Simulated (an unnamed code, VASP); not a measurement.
**Two plane-wave programs on MgO2**

The input INCAR:

```
SYSTEM = MgO2
PREC = Accurate
ENCUT = 600
EDIFF = 1E-7
ISMEAR = -1
SIGMA = 0.05
LREAL = .FALSE.
LASPH = .TRUE.
NELM = 60
ALGO = Normal
ISIF = 3
LWAVE = .FALSE.
LCHARG = .FALSE.
GGA = PE
IBRION = 2
NSW = 60
EDIFFG = -0.005
```

File KPOINTS:

```
regular mesh
0
G
  6 6 6
  0 0 0
```

Contents of POSCAR:

```
MgO2
1.0
    4.8286124700      0.0000000000      0.0000000000
    0.0000000000      4.8286124700      0.0000000000
    0.0000000000      0.0000000000      4.8286124700
Mg O
4 8
Direct
    0.0000000000      0.0000000000      0.0000000000
    0.5000000000      0.0000000000      0.5000000000
    0.5000000000      0.5000000000      0.0000000000
    0.0000000000      0.5000000000      0.5000000000
    0.5894244400      0.9105755600      0.0894244400
    0.9105755600      0.0894244400      0.5894244400
    0.0894244400      0.5894244400      0.9105755600
    0.4105755600      0.4105755600      0.4105755600
    0.5894244400      0.5894244400      0.5894244400
    0.9105755600      0.4105755600      0.0894244400
    0.0894244400      0.9105755600      0.4105755600
    0.4105755600      0.0894244400      0.9105755600
```

The input input.yaml:

```yaml
crystal:
  lattice:
    - [4.82861247, 0.0, 0.0]
    - [0.0, 4.82861247, 0.0]
    - [0.0, 0.0, 4.82861247]
  atoms:
    - { symbol: Mg, position: [0.0, 0.0, 0.0] }
    - { symbol: Mg, position: [0.5, 0.0, 0.5] }
    - { symbol: Mg, position: [0.5, 0.5, 0.0] }
    - { symbol: Mg, position: [0.0, 0.5, 0.5] }
    - { symbol: O, position: [0.58942444, 0.91057556, 0.08942444] }
    - { symbol: O, position: [0.91057556, 0.08942444, 0.58942444] }
    - { symbol: O, position: [0.08942444, 0.58942444, 0.91057556] }
    - { symbol: O, position: [0.41057556, 0.41057556, 0.41057556] }
    - { symbol: O, position: [0.58942444, 0.58942444, 0.58942444] }
    - { symbol: O, position: [0.91057556, 0.41057556, 0.08942444] }
    - { symbol: O, position: [0.08942444, 0.91057556, 0.41057556] }
    - { symbol: O, position: [0.41057556, 0.08942444, 0.91057556] }
hamiltonian:
  xc: pbe
  pseudopotentials: { kind: paw }
kpoints:
  mp_grid: { grid: [6, 6, 6] }
scf:
  occupations: { method: fermi_dirac, width: 0.05 }
output:
  forces: true
  stress: true
relax:
  f_tol: 0.01
  max_steps: 40
  cell: { stress_tol: 0.05 }
```

The cell is a database's computed one.

Alike in both runs: task relaxation of cell and atoms; functional PBE; k mesh 6 × 6 × 6; occupations fermi-dirac, width 0.05 eV; no spin polarisation.

```csv
,VASP,unnamed code
version,VASP 6.6.1,unnamed code
potentials or method,"VASP PAW PBE potentials, release 64 (Mg_pv, O)",unnamed-code PAW
plane-wave cutoff (eV),600,420
valence electrons in the cell,80,88
```

The unnamed code gave:

```
relaxed volume (Å³/atom)                                     : 9.77
relaxed cell length with the largest relative difference (Å) : 4.895
energy change over the relaxation (meV/atom)                 : -7
```

Question: Estimate VASP's values.

Answer: Relaxed volume (Å³/atom): 9.75; relaxed cell length with the largest relative difference (Å): 4.891; energy change over the relaxation (meV/atom): -6.

The two sets of potentials don't hold the same shells in valence.

Caveats: the plane-wave basis is chosen anew once the cell has moved, so the energies of steps on either side of that aren't comparable (unnamed code); the pressure holds a Pulay correction of +0.8 GPa for the finite cutoff (unnamed code). A k mesh can miss the band edges.

Time and hardware:

- unnamed code: 4.3 s of wall time on 4 threads of an AMD EPYC 9R45 (Zen 5), started by `dft run input.yaml --threads 4 --pin off --max-ram 11264MiB --backend cpu --events-out ev --progress --plain --runs-dir out`.

Each time is that of a single run on a shared host, so it is rough. The unnamed code's time covers its whole relaxation, of 7 steps. The unnamed code was a development build.
